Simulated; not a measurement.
A 6-atom cell of RbAlF4 started from a crystallographic database, relaxed with r2SCAN, was run in a plane-wave code under altered settings. All numbers are computed, without spin polarisation but where a row says otherwise.

```
CELL_PARAMETERS angstrom
3.65809 0.00000 0.00000
0.00000 3.65809 0.00000
0.00000 0.00000 6.26453
ATOMIC_POSITIONS crystal
Rb 0.50000 0.50000 0.50000
Al 0.00000 0.00000 0.00000
F 0.50000 0.00000 0.00000
F 0.00000 0.50000 0.00000
F 0.00000 0.00000 0.28140
F 0.00000 0.00000 0.71860
```

The base run's other keys:
```yaml
kpoints:
  mp_grid: { grid: [6, 6, 4] }
hamiltonian:
  xc: r2scan
scf:
  occupations: { method: fixed }
  n_extra_bands: 5
```

It takes 7 iterations with 2127 plane waves at 500 eV and 30 k points, and leaves a mean stress of +0.03 GPa. The gap over this mesh is 8.062 eV. It ran on 4 threads of Arm Neoverse N1, with other jobs on the host.

Outcomes, with energy and stress as changes against the base:
```csv
setting,outcome,ΔF (meV/atom),Δ mean stress (GPa),gap on the mesh (eV),iterations,wall time
basis.ecutwfc: 350,"converged, warned",+61,-0.33,8.063,7,3 s
scf.occupations: fermi_dirac 0.05,converged,0.0,0.00,8.062,7,5.3 s
"kpoints.mp_grid.shift: [0.5, 0.5, 0.5]",converged,0.0,0.00,8.512,7,3 s
scf.occupations: fermi_dirac 0.5,converged,0.0,0.00,8.062,7,5.3 s
scf.occupations: methfessel_paxton 0.001,converged,0.0,0.00,8.062,7,5.4 s
scf.occupations: cold 0.5,converged,0.0,0.00,8.062,7,5.3 s
scf.eigensolver.kind: dense,cut off,–,–,–,–,66 s
scf.occupations: methfessel_paxton 0.5,converged,0.0,0.00,8.062,7,5.5 s
hamiltonian.dispersion: d4,converged,-40,-0.43,8.062,7,5.7 s
scf.mixing.beta: 1.0,converged,0.0,0.00,8.062,7,6.1 s
scf.occupations: methfessel_paxton 0.2,converged,0.0,0.00,8.062,7,5.6 s
magnetization.initial_magnetization: 6.0,refused,–,–,–,–,0.2 s
```
A dash marks a value that wasn't obtained or can't be compared. «Cut off» means the job's short time limit, which needn't be the setting's fault. Stress is positive in compression. The base took 5.3 s.

- basis.ecutwfc: 350. 1251 plane waves in place of 2127. The free energy moves by +61 meV an atom, the mean stress by -0.33 GPa and the gap on the mesh by +0.001 eV (to 8.063). The basis is too small: these are errors of the cutoff. Warned: cutoff below recommended.
- kpoints.mp_grid.shift: [0.5, 0.5, 0.5]. The free energy moves by 0.0 meV an atom, the mean stress by 0.00 GPa and the gap on the mesh by +0.450 eV (to 8.512). The gap changes mostly because other points are sampled; a mesh that misses a band edge overestimates it.
- scf.eigensolver.kind: dense. It was cut off at its time limit, before the first iteration ended.
- hamiltonian.dispersion: d4. The free energy moves by -40 meV an atom, the mean stress by -0.43 GPa and the gap on the mesh by 0.000 eV (to 8.062). A pairwise correction adds to energy, forces and stress and leaves the bands alone.
- magnetization.initial_magnetization: 6.0. The program doesn't start. Error: inconsistent input (scf.occupations.method, magnetization): a σ = 0 step fill (method: fixed, or a smearing width below the step floor) with no hard lock on the total moment puts the same N_el/2 bands in each spin channel, which gives a total moment of zero, but the starting moments sum to +6.0000 μB […]

Within 1 meV an atom, 0.1 GPa and 0.005 eV of the base stay: scf.occupations: fermi_dirac 0.05; scf.occupations: fermi_dirac 0.5; scf.occupations: methfessel_paxton 0.001; scf.occupations: cold 0.5; scf.occupations: methfessel_paxton 0.5; scf.mixing.beta: 1.0; scf.occupations: methfessel_paxton 0.2.
